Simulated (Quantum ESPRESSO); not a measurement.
# HfS2 (P-3m1) in Quantum ESPRESSO: notebook, part 2 of 2

Quantum ESPRESSO 7.5. Earlier steps stand in the parts before.

### Step 3. Band structure, LDA

Input file pw.in:

```
&CONTROL
  calculation = 'scf'
  prefix = 'pwscf'
  outdir = './tmp'
  pseudo_dir = './pseudo'
  tprnfor = .true.
  tstress = .true.
  disk_io = 'low'
/
&SYSTEM
  ibrav = 0
  nat = 3
  ntyp = 2
  ecutwfc = 58
  nbnd = 19
  occupations = 'smearing'
  smearing = 'fd'
  degauss = 0.00367493
/
&ELECTRONS
  conv_thr = 6d-10
  electron_maxstep = 120
  mixing_beta = 0.5
/
ATOMIC_SPECIES
Hf   178.4900 Hf.upf
S     32.0600 S.upf
CELL_PARAMETERS angstrom
   3.6396641800    0.0000000000    0.0000000000
  -1.8198320900    3.1520416411    0.0000000000
   0.0000000000    0.0000000000    6.0555624700
ATOMIC_POSITIONS crystal
Hf     0.0000000000    0.0000000000    0.0000000000
S      0.3333333333    0.6666666667    0.2360479500
S      0.6666666667    0.3333333333    0.7639520500
K_POINTS automatic
8 8 5 0 0 0
```

Input file bands.in:

```
&CONTROL
  calculation = 'bands'
  prefix = 'pwscf'
  outdir = './tmp'
  pseudo_dir = './pseudo'
  disk_io = 'low'
  verbosity = 'high'
/
&SYSTEM
  ibrav = 0
  nat = 3
  ntyp = 2
  ecutwfc = 58
  nbnd = 19
  occupations = 'smearing'
  smearing = 'fd'
  degauss = 0.00367493
/
&ELECTRONS
  conv_thr = 1d-08
  electron_maxstep = 120
  mixing_beta = 0.5
  diago_full_acc = .true.
/
ATOMIC_SPECIES
Hf   178.4900 Hf.upf
S     32.0600 S.upf
CELL_PARAMETERS angstrom
   3.6396641800    0.0000000000    0.0000000000
  -1.8198320900    3.1520416411    0.0000000000
   0.0000000000    0.0000000000    6.0555624700
ATOMIC_POSITIONS crystal
Hf     0.0000000000    0.0000000000    0.0000000000
S      0.3333333333    0.6666666667    0.2360479500
S      0.6666666667    0.3333333333    0.7639520500
K_POINTS crystal
60
 0.0000000000  0.0000000000  0.0000000000 1
 0.0625000000  0.0000000000  0.0000000000 1
 0.1250000000  0.0000000000  0.0000000000 1
 0.1875000000  0.0000000000  0.0000000000 1
 0.2500000000  0.0000000000  0.0000000000 1
 0.3125000000  0.0000000000  0.0000000000 1
 0.3750000000  0.0000000000  0.0000000000 1
 0.4375000000  0.0000000000  0.0000000000 1
 0.5000000000  0.0000000000  0.0000000000 1
 0.4583333333  0.0833333333  0.0000000000 1
 0.4166666667  0.1666666667  0.0000000000 1
 0.3750000000  0.2500000000  0.0000000000 1
 0.3333333333  0.3333333333  0.0000000000 1
 0.2962962963  0.2962962963  0.0000000000 1
 0.2592592593  0.2592592593  0.0000000000 1
 0.2222222222  0.2222222222  0.0000000000 1
 0.1851851852  0.1851851852  0.0000000000 1
 0.1481481481  0.1481481481  0.0000000000 1
 0.1111111111  0.1111111111  0.0000000000 1
 0.0740740741  0.0740740741  0.0000000000 1
 0.0370370370  0.0370370370  0.0000000000 1
 0.0000000000  0.0000000000  0.0000000000 1
 0.0000000000  0.0000000000  0.1250000000 1
 0.0000000000  0.0000000000  0.2500000000 1
 0.0000000000  0.0000000000  0.3750000000 1
 0.0000000000  0.0000000000  0.5000000000 1
 0.0625000000  0.0000000000  0.5000000000 1
 0.1250000000  0.0000000000  0.5000000000 1
 0.1875000000  0.0000000000  0.5000000000 1
 0.2500000000  0.0000000000  0.5000000000 1
 0.3125000000  0.0000000000  0.5000000000 1
 0.3750000000  0.0000000000  0.5000000000 1
 0.4375000000  0.0000000000  0.5000000000 1
 0.5000000000  0.0000000000  0.5000000000 1
 0.4666666667  0.0666666667  0.5000000000 1
 0.4333333333  0.1333333333  0.5000000000 1
 0.4000000000  0.2000000000  0.5000000000 1
 0.3666666667  0.2666666667  0.5000000000 1
 0.3333333333  0.3333333333  0.5000000000 1
 0.3030303030  0.3030303030  0.5000000000 1
 0.2727272727  0.2727272727  0.5000000000 1
 0.2424242424  0.2424242424  0.5000000000 1
 0.2121212121  0.2121212121  0.5000000000 1
 0.1818181818  0.1818181818  0.5000000000 1
 0.1515151515  0.1515151515  0.5000000000 1
 0.1212121212  0.1212121212  0.5000000000 1
 0.0909090909  0.0909090909  0.5000000000 1
 0.0606060606  0.0606060606  0.5000000000 1
 0.0303030303  0.0303030303  0.5000000000 1
 0.0000000000  0.0000000000  0.5000000000 1
 0.5000000000  0.0000000000  0.5000000000 1
 0.5000000000  0.0000000000  0.3750000000 1
 0.5000000000  0.0000000000  0.2500000000 1
 0.5000000000  0.0000000000  0.1250000000 1
 0.5000000000  0.0000000000  0.0000000000 1
 0.3333333333  0.3333333333  0.0000000000 1
 0.3333333333  0.3333333333  0.1250000000 1
 0.3333333333  0.3333333333  0.2500000000 1
 0.3333333333  0.3333333333  0.3750000000 1
 0.3333333333  0.3333333333  0.5000000000 1
```

Potentials or basis: PseudoDojo 0.4.1 SR LDA standard.

Run with:

```bash
$ OMP_NUM_THREADS=1 pw.x -in pw.in > pw.out
$ OMP_NUM_THREADS=1 pw.x -in bands.in > bands.out
```

The run converged. Its results:

```
Free energy             : -2142.5845 eV
Pressure                : -4.6 GPa
Largest force           : 0.303 eV/Å
Band gap on the k mesh  : 1.07 eV, indirect (least direct gap 1.78 eV)
Band gap along the path : 1.05 eV, indirect (least direct gap 1.84 eV)
```

Forces on the atoms (eV/Å):
```
Hf   0.000  0.000  0.000
S    0.000  0.000 -0.303
S    0.000  0.000  0.303
```

Stress tensor (GPa, compression positive):
```
-5.21  0.00  0.00
 0.00 -5.21  0.00
 0.00  0.00 -3.38
```

Levels at the corners of the path, in eV from the valence-band top:
| point | band 10 | band 11 | band 12 | band 13 | band 14 | band 15 |
| --- | --- | --- | --- | --- | --- | --- |
| Γ | -0.07 | -0.03 | -0.03 | 1.88 | 1.88 | 2.55 |
| M | -2.43 | -1.78 | -1.24 | 1.20 | 3.91 | 3.91 |
| K | -2.05 | -2.05 | -1.63 | 2.46 | 3.62 | 3.62 |
| Γ | -0.07 | -0.03 | -0.03 | 1.88 | 1.88 | 2.55 |
| A | -1.68 | -0.12 | -0.12 | 1.85 | 1.85 | 2.80 |
| L | -2.31 | -1.06 | -0.90 | 1.05 | 3.90 | 3.95 |
| H | -2.06 | -1.77 | -1.77 | 2.63 | 3.31 | 3.31 |
| A | -1.68 | -0.12 | -0.12 | 1.85 | 1.85 | 2.80 |
| L | -2.31 | -1.06 | -0.90 | 1.05 | 3.90 | 3.95 |
| M | -2.43 | -1.78 | -1.24 | 1.20 | 3.91 | 3.91 |
| K | -2.05 | -2.05 | -1.63 | 2.46 | 3.62 | 3.62 |
| H | -2.06 | -1.77 | -1.77 | 2.63 | 3.31 | 3.31 |

Caveat: spin-orbit coupling is left out, which moves the levels of the heavy elements.

### Step 4. Band structure, PBEsol

pw.in is that of step 3.

bands.in is that of step 3.

Potentials or basis: PseudoDojo 0.4.1 SR PBEsol standard.

Run with:

```bash
$ OMP_NUM_THREADS=1 pw.x -in pw.in > pw.out
$ OMP_NUM_THREADS=1 pw.x -in bands.in > bands.out
```

The run converged. Its results:

- Free energy: -2138.5705 eV
- Pressure: -1.6 GPa
- Largest force: 0.043 eV/Å
- Band gap on the k mesh: 1.14 eV, indirect (least direct gap 1.86 eV)
- Band gap along the path: 1.12 eV, indirect (least direct gap 1.92 eV)

Forces on the atoms (eV/Å):
```
Hf   0.000  0.000  0.000
S    0.000  0.000 -0.043
S    0.000  0.000  0.043
```

Stress tensor (GPa, compression positive):
```
-2.19  0.00  0.00
 0.00 -2.19  0.00
 0.00  0.00 -0.55
```

Levels at the corners of the path, in eV from the valence-band top:
```tsv
point	band 8	band 9	band 10	band 11	band 12	band 13	band 14	band 15	band 16	band 17
Γ	-2.77	-2.77	-0.07	-0.03	-0.03	1.97	1.97	2.65	5.34	5.56
M	-2.88	-2.45	-2.42	-1.77	-1.24	1.26	4.01	4.02	6.28	6.46
K	-3.49	-3.49	-2.05	-2.05	-1.64	2.56	3.70	3.70	5.67	5.67
Γ	-2.77	-2.77	-0.07	-0.03	-0.03	1.97	1.97	2.65	5.34	5.56
A	-2.74	-2.74	-1.64	-0.12	-0.12	1.94	1.94	2.89	5.88	5.88
L	-3.35	-2.56	-2.29	-1.07	-0.91	1.12	4.01	4.06	5.71	6.02
H	-3.64	-3.64	-2.05	-1.77	-1.77	2.73	3.40	3.40	6.19	6.19
A	-2.74	-2.74	-1.64	-0.12	-0.12	1.94	1.94	2.89	5.88	5.88
L	-3.35	-2.56	-2.29	-1.07	-0.91	1.12	4.01	4.06	5.71	6.02
M	-2.88	-2.45	-2.42	-1.77	-1.24	1.26	4.01	4.02	6.28	6.46
K	-3.49	-3.49	-2.05	-2.05	-1.64	2.56	3.70	3.70	5.67	5.67
H	-3.64	-3.64	-2.05	-1.77	-1.77	2.73	3.40	3.40	6.19	6.19
```

Caveat: spin-orbit coupling is left out, which moves the levels of the heavy elements; this functional lacks dispersion, which binds the layers, so the pressure and a relaxed spacing across them are unreliable.

### Step 5. The runs side by side

| level | potentials or basis | spin | form of the LDA correlation | gap on the mesh (eV) | pressure (GPa) | largest force (eV/Å) |
| --- | --- | --- | --- | --- | --- | --- |
| PBE | PseudoDojo 0.4 FR PBE standard | SOC, no magnetisation | - | 1.20 | 1.7 | 0.19 |
| LDA | PseudoDojo 0.4.1 SR LDA standard | off | PW92 | 1.07 | -4.6 | 0.30 |
| PBEsol | PseudoDojo 0.4.1 SR PBEsol standard | off | - | 1.14 | -1.6 | 0.04 |

Alike in all rows: task band structure; cell as given; k mesh 8 × 8 × 5; cutoff (eV) 789; smearing fermi-dirac 0.05 eV.

Caveats: this functional lacks dispersion, which binds the layers, so the pressure and a relaxed spacing across them are unreliable (some runs); spin-orbit coupling is left out, which moves the levels of the heavy elements (some runs).

Total energies depend on the potentials used, so only differences within one code and one set of settings carry meaning.

### Step 6. Against experiment

Step 2. Against the measured gap of HfS2, 1.96 eV (indirect; quoted in “Stress-Tuned Optical Transitions in Layered 1T-MX2 (M=Hf, Zr, Sn; X=S, Se) Crystals”, 2022, pmc:9565717), the calculated 1.18 eV is off by -0.78 eV. The value is that of PBE, without temperature or zero-point motion. Semilocal functionals fall short of measured gaps as a rule. The cell is a database's relaxed one, not the measured one, which moves gaps too.

Step 3. A measured gap of HfS2 is 1.96 eV (indirect; quoted in “Stress-Tuned Optical Transitions in Layered 1T-MX2 (M= Hf, Zr, Sn; X= S, Se) Crystals”, 2022, arxiv:2210.12074); the calculated 1.05 eV misses it by -0.91 eV. Spin-orbit coupling on Hf is left out. The value is that of LDA, without temperature or zero-point motion. Semilocal functionals fall short of measured gaps as a rule. The cell is a database's relaxed one, not the measured one, which moves gaps too.

Step 4. A measured gap of HfS2 is 1.96 eV (indirect; quoted in “Stress-Tuned Optical Transitions in Layered 1T-MX2 (M= Hf, Zr, Sn; X= S, Se) Crystals”, 2022, arxiv:2210.12074); the calculated 1.12 eV misses it by -0.84 eV. Spin-orbit coupling on Hf is left out. The value is that of PBEsol, without temperature or zero-point motion. Semilocal functionals fall short of measured gaps as a rule. The cell is a database's relaxed one, not the measured one, which moves gaps too.
